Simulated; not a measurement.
# Sn (Im-3m): notebook

One crystal, Sn, is run at these levels: LDA; tasks: single point, equation of state.

Program: an electronic-structure code. These are calculated values, not measurements. Logs are shortened: lines on timing, memory, paths and dates and some standing lists are left out, and cuts for length are marked.

## (1) The crystal as given

It takes space group Im-3m (No. 229, cubic). Conventional cell: a = 3.789 Å, b = 3.789 Å, c = 3.789 Å, α = 90.00°, β = 90.00°, γ = 90.00°. Around Sn (site symmetry m-3m) lie 8 Sn at 3.28 Å.

This isn't the form of Sn at room conditions, which is tetragonal (white tin).

## (2) Single point, LDA, 25.57 Å³/atom (volume scaled by 0.94)

input.yaml reads:

```yaml
crystal:
  lattice:
    - [-1.8559746029, 1.8559746029, 1.8559746029]
    - [1.8559746029, -1.8559746029, 1.8559746029]
    - [1.8559746029, 1.8559746029, -1.8559746029]
  atoms:
    - { symbol: Sn, position: [0.0, 0.0, 0.0] }
hamiltonian:
  xc: lda
  pseudopotentials: { kind: paw }
kpoints:
  mp_grid: { grid: [10, 10, 10] }
scf:
  occupations: { method: fermi_dirac, width: 0.05 }
output:
  forces: true
  stress: true
  eigenvalues: true
```

Potentials or basis: built-in PAW.

The run is started by

```console
$ dft run input.yaml --threads 2 --pin off --max-ram 5632MiB --backend cpu --events-out ev --progress --plain --runs-dir out
```

The log of the run:

```text
Warning: RAYON_NUM_THREADS=2 ignored (pool sized by the plan → 2); use --threads N
Engine: dft, x86_64-unknown-linux-gnu
Pseudopotentials: kind: paw
Pseudopotential: Sn, paw, valence charge 14, recommended cutoff 420 eV (normal), Sn.paw
Functional definition: SPW92
  exchange = slater_x
  correlation = pw_c
Crystal: 1 atoms, lattice volume = 25.573 Å³
Basis set: ecut = 420 eV, 531 PW (Γ)
Bands: 11, of which v1, the nominal top of the filled ones, is band 7 counted from 1 (6 counted from 0)
Symmetry: 48 space group operations
Space group: Im-3m (ITA 229), of the structure as read, at distance tolerance 2.9e-5 Å
k-points: 47 of 1000
Non-local potential: Sn, projectors of the file, l = 0: 2, l = 1: 2, l = 2: 2, l = 3: 2
PAW form: soft (Blöchl's): semilocal exchange-correlation on the pseudo side does not see the compensation charge
PAW frozen core: Sn, regenerated for the run's functional, and the local potential with it (the file was generated under x = pbe(κ = 0.804, μ = 0.2195149727645171), c = pbe(β = 0.06672455060314922))
PAW one-centre angular grid: Sn, 590 points (default); XC on 64 Gauss nodes
Initial density: superposition of atomic densities (neutral atoms: chi_scale 0, normalization atom), corrected by the library's trained network
Initial wavefunctions: pseudopotential atomic-orbital guess
Functional: x = slater, c = lda
SCF iter   1: F=—  HF=-5879.480526 eV  |F-HF|=—  |Δ(HF+E_count)|=         —  Δρ=6.59e-3  dr2=5.03e-3  ethr=1.77e-3  ⟨swp⟩=5.8  Hψ=3105  notcnv=0
preconditioner: auto → Kerker (q_TF=auto, 2.468 Å⁻¹)  [metal: Δε(μ)=0.042 eV  Ē_g=23.419 eV  σ=0.050 eV  W_gap=0.21  n_scr=12 (ndim 8)  ℏωp=27.5 eV  f_vac=0.000  D(μ)=0.82/eV (n_scr^D=12)]
SCF iter   2: F=—  HF=-5879.477888 eV  |F-HF|=—  |Δ(HF+E_count)|=   2.64e-3  Δρ=3.39e-3  dr2=1.39e-3  ethr=3.60e-5  ⟨swp⟩=2.0  Hψ=1062  notcnv=0  defer=1
SCF iter   3: F=—  HF=-5879.477402 eV  |F-HF|=—  |Δ(HF+E_count)|=   4.86e-4  Δρ=4.86e-4  dr2=8.14e-5  ethr=9.96e-6  ⟨swp⟩=2.0  Hψ=736  notcnv=0  defer=1
SCF iter   4: F=—  HF=-5879.477389 eV  |F-HF|=—  |Δ(HF+E_count)|=   1.35e-5  Δρ=3.32e-4  dr2=1.43e-5  ethr=5.81e-7  ⟨swp⟩=2.0  Hψ=837  notcnv=0  defer=1
SCF iter   5: F=—  HF=-5879.477373 eV  |F-HF|=—  |Δ(HF+E_count)|=   1.60e-5  Δρ=5.07e-5  dr2=9.22e-7  ethr=1.02e-7  ⟨swp⟩=2.0  Hψ=837  notcnv=0  defer=1
SCF iter   6: F=—  HF=-5879.477372 eV  |F-HF|=—  |Δ(HF+E_count)|=   9.89e-8  Δρ=3.93e-5  dr2=4.10e-7  ethr=6.58e-9  ⟨swp⟩=1.0  Hψ=506  notcnv=0  defer=1
SCF iter   7: F=-5879.477372 eV  HF=-5879.477372 eV  |F-HF|=9.27e-9  |Δ(HF+E_count)|=   2.45e-7  Δρ=5.58e-6  dr2=7.16e-9  ethr=7.14e-10  ⟨swp⟩=3.6  Hψ=2101  notcnv=0
SCF 1 converged in 7 iterations: F = -5879.477372 eV  dr2 = 7.16e-9
SCF converged after 7 iterations
Free energy (F): -5879.477372 eV
Harris-Foulkes:  -5879.477372 eV  (|F-HF|=9.27e-9)
Internal energy: -5879.470804 eV  (E = F + TS)
E sigma→0 (E₀):  -5879.474088 eV
Entropy (-TS):   -0.006568 eV (-6.568 meV/atom)
Fermi energy:    11.408223 eV
--- Per-component energies (eV) ---
  E_band       = -72.637628
  E_kinetic    = 187.998405
  E_local      = -785.676672  (includes V_loc(G=0)·N_el)
  E_nonlocal   = -28.266725
  E_hartree    = 502.818291
  E_xc         = -379.762444
  E_vxc        = -99.441825  (∫ρ·V_xc dr)
  E_paw        = -3993.485523  (= ΣΔE_a)
  E_vpaw       = -352.883560  (= ΣTr[D̂ρ^β])
  E_aug_tail   = -0.000000  (compensation charges beyond the density's cutoff)
  E_ewald      = -1383.521035
  E_core_change = 0.424898  (= ΣΔE_core)
  E_smearing   = -0.006568  (= −TS)
  E_closure    = -0.000000  (closes the sum)
  Σ components = -5879.477372   (vs F -5879.477372, Δ=0.00e0)
--- Forces (eV/Å), atoms counted from 1 ---
  atom   1  Sn    -0.00000000     0.00000000     0.00000000
  max |Σ_I F_I| component: 4.34e-30 eV/Å
--- Stress (GPa, compression-positive) ---
       -0.554579      -0.000000      -0.000000
        0.000000      -0.554579      -0.000000
        0.000000      -0.000000      -0.554579
  P = ⅓ Tr σ = -0.5546 GPa (-5.546 kbar)
--- Band table (eV; the first three rows and the last of 47) ---
  k-point 0: bands = ["-10.0540", "-10.0540", "-10.0540", "-9.8850", "-9.8850", "-0.1334", "19.8345", "19.8345", "19.8345", "23.7789", "23.7789"]
  k-point 1: bands = ["-10.0595", "-10.0465", "-10.0288", "-9.8910", "-9.8856", "0.0957", "18.0130", "18.9902", "19.5119", "22.2820", "22.6291"]
  k-point 2: bands = ["-10.0737", "-10.0311", "-9.9622", "-9.9034", "-9.8873", "0.7850", "14.7070", "17.5328", "18.7020", "21.1545", "21.4794"]
  k-point 46: bands = ["-10.0830", "-10.0830", "-9.8082", "-9.8082", "-9.8082", "9.1352", "10.8807", "10.8807", "10.8807", "15.3975", "15.3975"]
```

Run time: 4.3 s. Hardware: 2 threads of Intel Xeon at 2.50GHz (Skylake/Cascade Lake), shared host; peak memory 0.29 GiB.

What came out:

```
Free energy            : -5879.4774 eV
Pressure               : -0.6 GPa
Band gap on the k mesh : none (metal or under the smearing width)
```

Caveat: the PAW data sets come from PBE, with cores solved anew for the run's functional, which leaves a small shift of forces and pressure.

## (3) Single point, LDA, 26.12 Å³/atom (volume scaled by 0.96)

input.yaml: that of step 2 with these lines changed.

```diff
@@ -2,5 +2,5 @@
   lattice:
-    - [-1.8559746029, 1.8559746029, 1.8559746029]
-    - [1.8559746029, -1.8559746029, 1.8559746029]
-    - [1.8559746029, 1.8559746029, -1.8559746029]
+    - [-1.8690452773, 1.8690452773, 1.8690452773]
+    - [1.8690452773, -1.8690452773, 1.8690452773]
+    - [1.8690452773, 1.8690452773, -1.8690452773]
   atoms:
```

Potentials or basis: built-in PAW.

The run is started by

```console
$ dft run input.yaml --threads 2 --pin off --max-ram 5632MiB --backend cpu --events-out ev --progress --plain --runs-dir out
```

Run time: 4.4 s. Hardware: 2 threads of Intel Xeon at 2.50GHz (Skylake/Cascade Lake), shared host; peak memory 0.29 GiB.

The run converged. Its results:

```yaml
Free_energy: -5879.4736 eV
Pressure: -1.6 GPa
Band_gap_on_the_k_mesh: none (metal or under the smearing width)
```

Caveat: the PAW data sets come from PBE, with cores solved anew for the run's functional, which leaves a small shift of forces and pressure.

## (4) Single point, LDA, 26.66 Å³/atom (volume scaled by 0.98)

input.yaml: that of step 3 with these lines changed.

```diff
@@ -2,5 +2,5 @@
   lattice:
-    - [-1.8690452773, 1.8690452773, 1.8690452773]
-    - [1.8690452773, -1.8690452773, 1.8690452773]
-    - [1.8690452773, 1.8690452773, -1.8690452773]
+    - [-1.881935652, 1.881935652, 1.881935652]
+    - [1.881935652, -1.881935652, 1.881935652]
+    - [1.881935652, 1.881935652, -1.881935652]
   atoms:
```

The run is started by

```console
$ dft run input.yaml --threads 2 --pin off --max-ram 5632MiB --backend cpu --events-out ev --progress --plain --runs-dir out
```

Run time: 5 s. Hardware: 2 threads of Intel Xeon at 2.50GHz (Skylake/Cascade Lake), shared host; peak memory 0.29 GiB.

Results (log left out):

```
Free energy            : -5879.4665 eV
Pressure               : -2.6 GPa
Band gap on the k mesh : none (metal or under the smearing width)
```

Caveat: the PAW data sets come from PBE, with cores solved anew for the run's functional, which leaves a small shift of forces and pressure.

## (5) Single point, LDA, 27.20 Å³/atom

input.yaml: that of step 4 with these lines changed.

```diff
@@ -2,5 +2,5 @@
   lattice:
-    - [-1.881935652, 1.881935652, 1.881935652]
-    - [1.881935652, -1.881935652, 1.881935652]
-    - [1.881935652, 1.881935652, -1.881935652]
+    - [-1.8946518192, 1.8946518192, 1.8946518192]
+    - [1.8946518192, -1.8946518192, 1.8946518192]
+    - [1.8946518192, 1.8946518192, -1.8946518192]
   atoms:
```

The run is started by

```console
$ dft run input.yaml --threads 2 --pin off --max-ram 5632MiB --backend cpu --events-out ev --progress --plain --runs-dir out
```

It took 4.2 s on 2 threads of Intel Xeon at 2.50GHz (Skylake/Cascade Lake), shared host; peak memory 0.3 GiB.

Results (log left out):

- Free energy: -5879.4563 eV
- Pressure: -3.4 GPa
- Band gap on the k mesh: none (metal or under the smearing width)

Caveat: the PAW data sets come from PBE, with cores solved anew for the run's functional, which leaves a small shift of forces and pressure.

## (6) Single point, LDA, 27.75 Å³/atom (volume scaled by 1.02)

input.yaml reads:

```yaml
crystal:
  lattice:
    - [-1.9071995479, 1.9071995479, 1.9071995479]
    - [1.9071995479, -1.9071995479, 1.9071995479]
    - [1.9071995479, 1.9071995479, -1.9071995479]
  atoms:
    - { symbol: Sn, position: [0.0, 0.0, 0.0] }
hamiltonian:
  xc: lda
  pseudopotentials: { kind: paw }
kpoints:
  mp_grid: { grid: [10, 10, 10] }
scf:
  occupations: { method: fermi_dirac, width: 0.05 }
output:
  forces: true
  stress: true
  eigenvalues: true
  write_density: true
  write_potential: true
  elf: true
  volumetric_format: npy
```

Potentials or basis: built-in PAW.

The run is started by

```console
$ dft run input.yaml --threads 2 --pin off --max-ram 5632MiB --backend cpu --events-out ev --progress --plain --runs-dir out
```

It took 5 s on 2 threads of Intel Xeon at 2.50GHz (Skylake/Cascade Lake), shared host; peak memory 0.3 GiB.

The run converged. Its results:

```yaml
Free_energy: -5879.4435 eV
Pressure: -4.1 GPa
Band_gap_on_the_k_mesh: none (metal or under the smearing width)
```

Caveat: the PAW data sets come from PBE, with cores solved anew for the run's functional, which leaves a small shift of forces and pressure.

## (7) Single point, LDA, 28.29 Å³/atom (volume scaled by 1.04)

input.yaml reads:

```yaml
crystal:
  lattice:
    - [-1.9195843076, 1.9195843076, 1.9195843076]
    - [1.9195843076, -1.9195843076, 1.9195843076]
    - [1.9195843076, 1.9195843076, -1.9195843076]
  atoms:
    - { symbol: Sn, position: [0.0, 0.0, 0.0] }
hamiltonian:
  xc: lda
  pseudopotentials: { kind: paw }
kpoints:
  mp_grid: { grid: [10, 10, 10] }
scf:
  occupations: { method: fermi_dirac, width: 0.05 }
output:
  forces: true
  stress: true
  eigenvalues: true
```

The run is started by

```console
$ dft run input.yaml --threads 2 --pin off --max-ram 5632MiB --backend cpu --events-out ev --progress --plain --runs-dir out
```

It took 4.6 s on 2 threads of Intel Xeon at 2.50GHz (Skylake/Cascade Lake), shared host; peak memory 0.29 GiB.

Results (log left out):

| Property | Result |
| --- | --- |
| Free energy | -5879.4283 eV |
| Pressure | -4.8 GPa |
| Band gap on the k mesh | none (metal or under the smearing width) |

Caveat: the PAW data sets come from PBE, with cores solved anew for the run's functional, which leaves a small shift of forces and pressure.

## (8) Single point, LDA, 28.84 Å³/atom (volume scaled by 1.06)

input.yaml: that of step 7 with these lines changed.

```diff
@@ -2,5 +2,5 @@
   lattice:
-    - [-1.9195843076, 1.9195843076, 1.9195843076]
-    - [1.9195843076, -1.9195843076, 1.9195843076]
-    - [1.9195843076, 1.9195843076, -1.9195843076]
+    - [-1.9318112889, 1.9318112889, 1.9318112889]
+    - [1.9318112889, -1.9318112889, 1.9318112889]
+    - [1.9318112889, 1.9318112889, -1.9318112889]
   atoms:
```

The run is started by

```console
$ dft run input.yaml --threads 2 --pin off --max-ram 5632MiB --backend cpu --events-out ev --progress --plain --runs-dir out
```

It took 4.5 s on 2 threads of Intel Xeon at 2.50GHz (Skylake/Cascade Lake), shared host; peak memory 0.3 GiB.

It converged, with:

```yaml
Free_energy: -5879.4111 eV
Pressure: -5.4 GPa
Band_gap_on_the_k_mesh: none (metal or under the smearing width)
```

Caveat: the PAW data sets come from PBE, with cores solved anew for the run's functional, which leaves a small shift of forces and pressure.

## (9) Equation of state, LDA

Potentials or basis: built-in PAW.

No new run: the results of the series are fitted here.

Results:

| Property | Result |
| --- | --- |
| Equilibrium volume | 25.31 Å³/atom (rough: see the caveat) |
| Bulk modulus | 56 GPa (rough) |

Energy against volume, from the lowest point:
| volume (Å³/atom) | energy (meV/atom) |
| --- | --- |
| 25.573 | 0.00 |
| 26.117 | 3.75 |
| 26.661 | 10.90 |
| 27.205 | 21.07 |
| 27.749 | 33.87 |
| 28.293 | 49.03 |
| 28.837 | 66.29 |

Caveat: the minimum lies near or beyond the end of the volumes run.
